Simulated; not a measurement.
Ta2O5:

```
Ta O
1.0
     3.67700    0.00000    0.00000
     0.00000    3.89700    0.00000
     0.00000    0.00000    6.21700
Ta O
2 5
Direct
  0.00000 0.00000 0.00000
  0.50000 0.00000 0.50000
  0.00000 0.50000 0.00000
  0.50000 0.00000 0.00000
  0.50000 0.50000 0.50000
  0.00000 0.00000 0.68100
  0.00000 0.00000 0.31900
```

```yaml
Program: an electronic-structure code
Task: relaxation of cell and atoms
Functional: BLYP
Dispersion: D3(BJ)
Potentials_or_basis: built-in PAW
Cutoff: "420 eV (not typed: the program's choice for these potentials)"
k_mesh: 7 × 7 × 5
Occupations: fermi-dirac, width 0.05 eV
Spin: no spin polarisation
```

At the start: volume 12.73 Å³/atom.

Task: Where does the relaxation end?

Result: It ends after 9 steps and the volume is 13.32 Å³/atom (+4.7 %); space group Pmmm (No. 47, to 0.05 Å).

Step by step:
```csv
step,energy change (eV),largest force (eV/Å),volume (Å³)
1,0.0000,0.8282,89.09
2,-0.1728,0.5584,93.22
3,-0.1849,0.0186,92.95
4,-0.1864,0.0016,92.90
5,-0.1863,0.0002,92.93
6,-0.2154,0.0009,92.93
7,-0.2150,0.0054,93.18
8,-0.2147,0.0006,93.23
9,-0.2163,0.0007,93.23
```

Final structure:
```
CELL_PARAMETERS angstrom
3.69313 0.00000 0.00000
0.00000 3.88176 0.00000
0.00000 0.00000 6.50323
ATOMIC_POSITIONS crystal
Ta 0.00000 0.00000 0.00000
Ta 0.50000 0.00000 0.50000
O 0.00000 0.50000 0.00000
O 0.50000 0.00000 0.00000
O 0.50000 0.50000 0.50000
O 0.00000 0.00000 0.67981
O 0.00000 0.00000 0.32019
```

Caveat: the plane-wave basis is chosen anew once the cell has moved, so the energies of steps on either side of that aren't comparable; the pressure holds a Pulay correction of +0.8 GPa for the finite cutoff; the PAW data sets come from PBE, with cores solved anew for the run's functional, which leaves a small shift of forces and pressure.

Time and hardware: the BLYP+D3(BJ) cell relaxation behind this (7 atoms in its input) took 24 s of wall time on 4 threads of Arm Neoverse V2, with a peak memory of 0.47 GiB. The command was `dft run input.yaml --threads 4 --pin off --max-ram 11264MiB --backend cpu --events-out ev --progress --plain --runs-dir out`. The host was shared with other jobs. The program was a development build.
